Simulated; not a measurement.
## NaH₃Se₂O₆, one structure, two calculations

Cell: a computed structure from the Materials Project (it need not be an observed phase).

Space group P2_1/c (No. 14); a = 4.6900, b = 5.9594, c = 11.2236 Å, β = 110.82°.

| site | Wyckoff | site symmetry | x | y | z |
| --- | --- | --- | --- | --- | --- |
| Na | 2a | -1 | 0.0000 | 0.5000 | 0.5000 |
| H3 | 2c | -1 | 0.0000 | 0.0000 | 0.5000 |
| H4 | 4e | 1 | 0.1992 | 0.0272 | 0.8081 |
| Se | 4e | 1 | 0.3019 | 0.5920 | 0.8439 |
| O13 | 4e | 1 | 0.5334 | 0.1554 | 0.1513 |
| O14 | 4e | 1 | 0.8476 | 0.1318 | 0.5348 |
| O15 | 4e | 1 | 0.9663 | 0.6461 | 0.7014 |

One atom of each set is listed.

First run. Computed with an electronic-structure code: DFT, PBE, plane waves and PAW, scalar-relativistic, 420 eV cutoff, Γ-centred 6×4×3 k-points, Fermi–Dirac smearing 0.02 eV.

```
site  V_zz (10²¹ V/m²)     η
  Na             -0.98  0.87
  H3              0.63  0.15
  H4              2.17  0.12
  Se             -33.5  0.30
 O13             14.19  0.14
 O14             13.39  0.30
 O15            -12.12  0.95
```

Second run. The same atoms and settings, except that the functional is r2SCAN and the cutoff is 500 eV.

(1) What does the second run give?

## Answers

(1) 

| site | V_zz | η | change of V_zz |
| --- | --- | --- | --- |
| Na | -1.03 | 0.86 | -0.05 |
| H3 | 0.53 | 0.16 | -0.10 |
| H4 | 2.07 | 0.14 | -0.10 |
| Se | -35.8 | 0.31 | -2.34 |
| O13 | 14.93 | 0.14 | +0.74 |
| O14 | 14.16 | 0.31 | +0.77 |
| O15 | -12.74 | 0.94 | -0.62 |

The largest change of V_zz is on Se, from -33.5 to -35.8. In per cent, |V_zz| changes by +5 on Na, -15 to -5 on H, +7 on Se, +5 to +6 on O (all sites that start above 0.5).

For the second run: At this cell the principal stresses reach 5 GPa in size with r2SCAN, which can matter for small gradients. The largest force is 1.0 eV/Å, so the atoms aren't at the calculated equilibrium and relaxing them would move these values.

Timing: of two timed runs behind this (inputs of 24 atoms), the shorter needed 66 s of wall time and the longer 2.6 min, on one thread of Intel Xeon Platinum 8488C (Sapphire Rapids). Launch command: `dft run input.yaml --threads 1 --pin off --max-ram 2560MiB --backend cpu --events-out ev --progress --plain --runs-dir out`. The hosts were shared, so the times are rough. The program was a development build.
